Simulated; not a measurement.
Al2O3: energy along a strain

Al2O3, R3m, a = 3.003 Å, c = 17.340 Å. This isn't the usual stable structure of the compound. The program: r2SCAN, PAW, 500 eV, Γ-centred 12×12×12 mesh on 5 atoms, Gaussian smearing 0.05 eV; no spin polarisation. Cell vectors (Å): 1.501 0.867 5.780; -1.501 0.867 5.780; 0.000 -1.734 5.780. The cell is strained by x per cent times the pattern (0 1 0 0 0 0) in the order xx yy zz yz xz xy (engineering shears), with fractional coordinates held. y is the free energy over the start, V0 = 9.027 Å³/atom.

| x (%) | y (meV/atom) |
| --- | --- |
| -4.00 | ? |
| -2.00 | 6.03 |
| 0.00 | 0.00 |
| 1.00 | 1.40 |
| 3.00 | 11.98 |
| 4.00 | 20.79 |

Problem. Fit y = c2 x² + c3 x³ to the other rows, get the stiffness along the pattern, and predict the missing energy.

Solution. Least squares on the rows shown. y = 1.4367 x² − 0.034468 x³. The clamped-ion stiffness p·C·p = 2 × 14.37 eV × 160.2 / 9.027 Å³ = 510 GPa, which is C22 in these axes. At x = -4.00 the fit asked for gives 25.19 meV/atom. The run gave 25.35 meV/atom, so the fit is 0.16 meV/atom too low, 0.63 % of the span of the series, against an rms of 0.01 meV/atom on the fitted rows. The row lies outside the fitted range. With a term in x⁴ added, a fit to the same known rows predicts 25.38 meV/atom, so most of the miss is curvature that the known rows already hold.

Time and hardware: 6 of the runs behind this (r2SCAN single point; inputs of 5 atoms) needed 13 to 84 s of wall time each (median 62 s), on 1 to 2 threads of Intel Xeon Platinum 8259CL (Skylake/Cascade Lake) or Intel Xeon at 2.7 GHz. The hosts were shared with other jobs. The program was a development build.
